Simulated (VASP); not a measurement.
**HfS2: band structure with PBE**

**Experimental background.**

“Stress-Tuned Optical Transitions in Layered 1T-MX2 (M= Hf, Zr, Sn; X= S, Se) Crystals”, 2022, arxiv:2210.12074 quotes, for a bulk crystal of HfS2: band gap 1.96 eV (indirect).

The system is HfS2.

```
Hf S
1.0
     3.63966    0.00000    0.00000
    -1.81983    3.15204    0.00000
     0.00000    0.00000    6.05556
Hf S
1 2
Direct
  0.00000 0.00000 0.00000
  0.33333 0.66667 0.23605
  0.66667 0.33333 0.76395
```

The cell is a database's computed one.

```json
{"Program": "VASP 6.6.1", "Task": "band structure", "Functional": "PBE", "Potentials or basis": "VASP PAW PBE potentials, release 64 (Hf, S)", "Cutoff": "500 eV", "k mesh": "8 × 8 × 5", "Occupations": "fermi-dirac, width 0.05 eV", "Spin": "no spin polarisation", "Further INCAR settings": "ALGO = Fast; EDIFF = 1e-06"}
```

| Property | Result |
| --- | --- |
| Band gap on the k mesh | 1.20 eV, indirect (least direct gap 1.91 eV) |
| Band gap along the path | 1.18 eV, indirect (least direct gap 1.97 eV) |

Levels at the corners of the path, in eV from the valence-band top:
```csv
point,band 5,band 6,band 7,band 8,band 9,band 10,band 11,band 12
Γ,-2.74,-0.06,-0.04,-0.04,2.01,2.01,2.68,5.56
M,-2.43,-2.38,-1.74,-1.23,1.32,4.03,4.04,6.38
M,-2.43,-2.38,-1.74,-1.23,1.32,4.03,4.04,6.36
K,-3.44,-2.03,-2.03,-1.61,2.60,3.72,3.72,5.71
K,-3.44,-2.03,-2.03,-1.61,2.60,3.72,3.72,5.71
Γ,-2.74,-0.06,-0.04,-0.04,2.01,2.01,2.68,5.55
Γ,-2.74,-0.06,-0.04,-0.04,2.01,2.01,2.68,5.55
A,-2.71,-1.59,-0.13,-0.13,1.98,1.98,2.93,5.97
A,-2.71,-1.59,-0.13,-0.13,1.98,1.98,2.93,5.97
L,-2.53,-2.27,-1.06,-0.91,1.18,4.02,4.08,5.98
L,-2.53,-2.27,-1.06,-0.91,1.18,4.02,4.08,5.89
H,-3.58,-2.01,-1.76,-1.76,2.76,3.44,3.44,6.22
H,-3.58,-2.01,-1.76,-1.76,2.76,3.44,3.44,6.22
A,-2.71,-1.59,-0.13,-0.13,1.98,1.98,2.93,5.90
L,-2.53,-2.27,-1.06,-0.91,1.18,4.02,4.08,5.89
M,-2.43,-2.38,-1.74,-1.23,1.32,4.03,4.04,6.38
K,-3.44,-2.03,-2.03,-1.61,2.60,3.72,3.72,5.71
H,-3.58,-2.01,-1.76,-1.76,2.76,3.44,3.44,6.22
```

Run time: 86 s on 1 thread of Intel(R) Xeon(R) Platinum 8375C CPU @ 2.90GHz (Ice Lake), with other jobs on the host, peak memory 0.3 GiB.

A measured gap of HfS2 is 1.96 eV (indirect; quoted in “Stress-Tuned Optical Transitions in Layered 1T-MX2 (M= Hf, Zr, Sn; X= S, Se) Crystals”, 2022, arxiv:2210.12074); the calculated 1.18 eV misses it by -0.78 eV. Spin-orbit coupling on Hf is left out. The value is that of PBE, without temperature or zero-point motion. Semilocal functionals fall short of measured gaps as a rule. The cell is a database's relaxed one, not the measured one, which moves gaps too.

Caveat: the log is that of the step along the path at fixed density, whose energy, stress, charges and moments have no meaning; spin-orbit coupling is left out, which moves the levels of the heavy elements.
